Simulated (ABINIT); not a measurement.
**InTe: single point with HSE06**

The system is InTe.

```
CELL_PARAMETERS angstrom
0.00000 3.08000 3.08000
3.08000 0.00000 3.08000
3.08000 3.08000 0.00000
ATOMIC_POSITIONS crystal
Te 0.50000 0.50000 0.50000
In 0.00000 0.00000 0.00000
```

```
Program                : ABINIT 10.8.3 (patched build)
Task                   : single point
Functional             : HSE06
Potentials or basis    : SPMS NC PBE v1.0
Cutoff                 : 735 eV
k mesh                 : 3 × 3 × 3
Occupations            : fermi-dirac, width 0.05 eV
Spin                   : no spin polarisation
Most SCF steps         : 60
Mixing weight (diemix) : 0.3
```

- Pressure: 0.6 GPa
- Band gap on the k mesh: none (metal or under the smearing width)
- Valence electrons inside the program's atomic spheres: Te 11.97; In 9.84

Levels at points of the mesh, in eV from the Fermi level:
```
           k point  band 12  band 13  band 14  band 15  band 16  band 17  band 18  band 19
(0.00, 0.00, 0.00)    -1.52    -1.23    -1.23    -1.23     6.64     6.64     6.64     7.24
```

It took 3.8 min on 4 MPI ranks on Arm Neoverse V1, with other jobs on the host, peak memory 0.36 GiB a rank.

Caveat: the k mesh is coarse (spacing up to 0.59 Å⁻¹), so the values aren't converged, least of all with exact exchange; exact exchange is summed on a coarse mesh, which widens gaps by tenths of an eV; Libxc's HSE differs a little from that of other programs; the potentials were made for another functional, which shifts forces and pressure. Spin-orbit coupling is left out, which matters for the levels of Te.
